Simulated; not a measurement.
Runs of the program on TiAu. Symmetry: Pmma, No. 51, orthorhombic system. Conventional cell: a = 4.615 Å, b = 2.955 Å, c = 4.948 Å, α = 90.00°, β = 90.00°, γ = 90.00°. Au (site symmetry mm2) is surrounded by 8 Ti at 2.83 to 2.90 Å and 4 Au at 2.89 to 2.96 Å. Ti (site symmetry mm2) is surrounded by 8 Au at 2.83 to 2.90 Å and 4 Ti at 2.91 to 2.96 Å. The cell is a database's computed one.

| task | level | cell | k mesh | cutoff (eV) | points for each segment of the path | mesh quality | gap on the mesh (eV) | pressure (GPa) | relaxed volume (Å³/atom) | largest force (eV/Å) |
| --- | --- | --- | --- | --- | --- | --- | --- | --- | --- | --- |
| relaxation of cell and atoms | PBEsol+D4 | relaxed | 6 × 9 × 6 | 420 | - | not flagged | - | 0.0 | 15.99 | 0.01 |
| relaxation of cell and atoms | LDA | relaxed | 6 × 9 × 6 | 420 | - | not flagged | - | 0.0 | 15.77 | - |
| band structure | PBEsol | as given | 6 × 9 × 6 | 420 | 14 | not flagged | none | -5.9 | - | (a) |
| relaxation of cell and atoms | r2SCAN | relaxed | 6 × 9 × 6 | 500 | - | not flagged | none | 0.0 | 16.64 | - |
| single point | PBEsol0 | as given | 3 × 5 × 3 | 420 | - | coarse | none | - | - | 0.66 |
| band structure | HSE06 | as given | 3 × 5 × 3 | 420 | 4 | coarse | none | - | - | (c) |
| projected density of states | PBEsol | as given | 4 × 5 × 3 | 420 | - | coarse | none | (b) | - | 0.35 |

Alike in all rows: potentials or basis built-in PAW; no spin polarisation; smearing fermi-dirac 0.05 eV.

Estimate the missing entries.

(a) 0.33; (b) -5.5; (c) 0.59.

Caveats: some runs use coarse meshes; the PAW data sets come from PBE, with cores solved anew for the run's functional, which leaves a small shift of forces and pressure; the plane-wave basis is chosen anew once the cell has moved, so the energies of steps on either side of that aren't comparable (some runs); the density of states is complete only up to the lowest level of the last band computed (some runs).

A k mesh can miss the band edges, and the runs leave out spin-orbit coupling on Au.

A gap of «none» marks a metal or a gap under the smearing width.

Not every run made on this cell is shown here.

Time and hardware: 7 timed runs behind this (inputs of 4 atoms) needed 4.6 s to 3.5 min of wall time each (median 28 s), on 2 threads of various Arm Neoverse and Intel Xeon processors. Of these: PBEsol band structure, 11 s; PBEsol+D4 cell relaxation, 18 s; LDA cell relaxation, 28 s; PBEsol0 single point, 68 s; r2SCAN cell relaxation, 89 s; HSE06 band structure, 3.5 min. Launch command: `dft run input.yaml --threads 2 --pin off --max-ram 5632MiB --backend cpu --events-out ev --progress --plain --runs-dir out`. The times give a sense of scale, and aren't a controlled comparison. The hosts were shared with other jobs. The program was a development build.
